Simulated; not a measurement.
Runs of the program on Te2Pd (Merenskyite). It takes space group P-3m1 (No. 164, trigonal). Conventional cell: a = 4.037 Å, b = 4.037 Å, c = 5.126 Å, α = 90.00°, β = 90.00°, γ = 120.00°. Around Te (site symmetry 3m) lie 3 Pd at 2.66 Å. Pd (site symmetry -3m) is surrounded by 6 Te at 2.66 Å.

```csv
screening (1/Å),gap on the mesh (eV),pressure (GPa),largest force (eV/Å)
0.4,none,4.6,0.46
0.3,none,4.2,(b)
0.6,none,5.3,0.53
0.15,none,3.7,0.35
0.2,none,3.8,(a)
```

Alike in all rows: task single point; level HSE06 form with a typed share of exact exchange; potentials or basis built-in PAW; no spin polarisation; cell as given; k mesh 4 × 4 × 3; cutoff (eV) 420; smearing fermi-dirac 0.05 eV; the mesh is coarse, so values aren't converged.

Question: Estimate the missing entries.

Answer: (a) 0.37; (b) 0.42.

Caveats: all runs use coarse meshes; the cell's inner coordinates are idealised or old, which leaves forces on the atoms; the PAW data sets come from PBE, with cores solved anew for the run's functional, which leaves a small shift of forces and pressure; the thresholds are loose for stress.

A k mesh can miss the band edges, and the runs leave out spin-orbit coupling on Pd, Te.

A gap of «none» marks a metal or a gap under the smearing width.

Cost: 5 timed runs behind this (inputs of 3 atoms) took 10 to 14 s of wall time each (median 11 s), on 2 threads of Intel Xeon 6975P-C (Granite Rapids). Launch command: `dft run input.yaml --threads 2 --pin off --max-ram 5632MiB --backend cpu --events-out ev --progress --plain --runs-dir out`. The hosts were shared with other jobs. The program was a development build.
